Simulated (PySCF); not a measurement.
A run of PySCF 2.14.0:

File run.py:

```python
import json
import numpy as np
from pyscf.pbc import gto
from pyscf.dispersion import dftd4

symbols = ['Ir', 'Nb']
frac = np.array([[0.0, 0.0, 0.0], [0.5, 0.5, 0.5]])
cells = [
    [[2.79216075, 0.0, 0.0], [0.0, 2.79216075, 0.0], [0.0, 0.0, 3.78218197]],
    [[2.8118245, 0.0, 0.0], [0.0, 2.8118245, 0.0], [0.0, 0.0, 3.80881793]],
    [[2.83121701, 0.0, 0.0], [0.0, 2.83121701, 0.0], [0.0, 0.0, 3.83508647]],
    [[2.86922446, 0.0, 0.0], [0.0, 2.86922446, 0.0], [0.0, 0.0, 3.88657028]],
    [[2.88785631, 0.0, 0.0], [0.0, 2.88785631, 0.0], [0.0, 0.0, 3.91180846]],
    [[2.90625079, 0.0, 0.0], [0.0, 2.90625079, 0.0], [0.0, 0.0, 3.93672511]],
]
e_dft = [-4426.296599, -4426.310935, -4426.303469, -4426.232243, -4426.172443, -4426.098824]  # eV, free energies of the PBE runs on these cells
e_disp = []
for a, e in zip(cells, e_dft):
    cell = gto.M(a=a, atom=list(zip(symbols, frac @ np.array(a))), basis={'Ir': 'DZVP-MOLOPT-SR-GTH-q17', 'Nb': 'DZVP-MOLOPT-SR-GTH-q13'}, pseudo={'Ir': 'GTH-PBE-q17', 'Nb': 'GTH-PBE-q13'}, verbose=0)
    d = dftd4.DFTD4Dispersion(cell, xc='pbe', atm=True).get_dispersion()['energy'] * 27.211386245988
    e_disp.append(float(d))
    print('V = %10.4f A^3   E(DFT) = %14.6f   E(disp) = %10.6f   sum = %14.6f eV' % (abs(np.linalg.det(a)), e, d, e + d))
json.dump(e_disp, open('results.json', 'w'))
```

Potentials or basis: DZVP-MOLOPT-SR/GTH-PBE (potentials made for PBE).

Run with:

```bash
$ python -u run.py > log
```

Hardware: 4 threads of Arm Neoverse V1, on a shared host.

Question: Estimate the wall time of this run.

Answer: Run time: 4.5 min on 4 threads of Arm Neoverse V1, on a shared host.
